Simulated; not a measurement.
LuAl₂Ge₂

Level of theory: DFT, PBE, scalar-relativistic, no spin polarisation; plane waves to 420 eV with PAW datasets, 8×8×4 k-mesh, Gaussian smearing of 0.05 eV. The datasets are the program's generated set soft_2.

```yaml
crystal:
  lattice:
    - [4.28139, 0.00000, 0.00000]
    - [-2.14069, 3.70779, 0.00000]
    - [0.00000, 0.00000, 6.43962]
  atoms:
    - { symbol: Lu, position: [0.00000, 0.00000, 0.00000] }
    - { symbol: Al, position: [0.33333, 0.66667, 0.65093] }
    - { symbol: Al, position: [0.66667, 0.33333, 0.34907] }
    - { symbol: Ge, position: [0.33333, 0.66667, 0.25151] }
    - { symbol: Ge, position: [0.66667, 0.33333, 0.74849] }
```

The chain of runs began from a cell as deposited in COD, expanded in volume.

The run above is the reference. The same cell was run again with other input settings; several of them aren't fit for production, so the rows show the settings' effect and aren't properties of the material.

| keys changed | outcome | ΔE (meV/atom) | P (GPa) | gap on the mesh (eV) | cell moment (μB) | largest force component (eV/Å) | SCF iterations | rough core-seconds | new warnings |
| --- | --- | --- | --- | --- | --- | --- | --- | --- | --- |
| none (reference) | converged | 0.0 | 0.0 | metal | – | 0.001 | – | – | – |
| hamiltonian.dispersion: "d3bj" | converged | – | -2.7 | metal | – | 0.010 | 7 | 2.5 | – |
| scf.convergence.dr2_threshold: 1e-08; kpoints.mp_grid.grid: [8, 8, 4] → [4, 4, 2]; hamiltonian.xc: "pbe" → "lda" | converged | – | -5.0 | metal | – | 0.054 | 9 | 1 | stress scf threshold loose |
| scf.occupations.width: 0.05 → 0.005; scf.occupations.method: "gaussian" → "methfessel_paxton"; scf.lower_state_search: "light" | converged | 0.2 | 0.0 | metal | – | 0.001 | 7 | 2.5 | – |
| crystal.symmetry: {"detect": false} | converged | 0.0 | 0.0 | metal | – | 0.001 | 7 | 13 | – |
| accuracy: "low" | converged | 0.0 | 0.0 | metal | – | 0.001 | 7 | 2.4 | – |

ΔE is the energy with the smearing extrapolated to zero. It is left out where the change alters the Hamiltonian or the spin treatment. The varied runs start from atomic densities (corrected by the program's trained start where that serves), with the default search for lower states unless a row changes it.

(1) What happens with these changes: scf.algorithm: "density_mixing"; accuracy: "medium"; hamiltonian.pseudopotentials: {"kind": "paw", "source": "jth"}?

Answer:

(1) outcome converged, P (GPa) 0.1, gap on the mesh (eV) metal, largest force component (eV/Å) 0.024, SCF iterations 11, rough core-seconds 4, new warnings cutoff below recommended; radial quadrature taken.

Other pseudopotential files need their own cutoff; where it is too low, pressure and moments show the cutoff and not the files.

The pair part of a dispersion correction pulls inward (a three-body part mostly pushes out), and in metals and ionic crystals with large ions it often overbinds.

2 further runs (cut off, refused for memory, with changed atoms or starts, or in doubt) are left out.

Of the reference: Scalar-relativistic only: spin–orbit splittings of the heavy atoms' levels are missing. The cell is a metal with an odd number of electrons, and spin polarisation wasn't tried.

Hardware used for the timed runs behind this: 4 threads of AMD EPYC 9R45 (Zen 5). The hosts were shared, and the program was a development build.
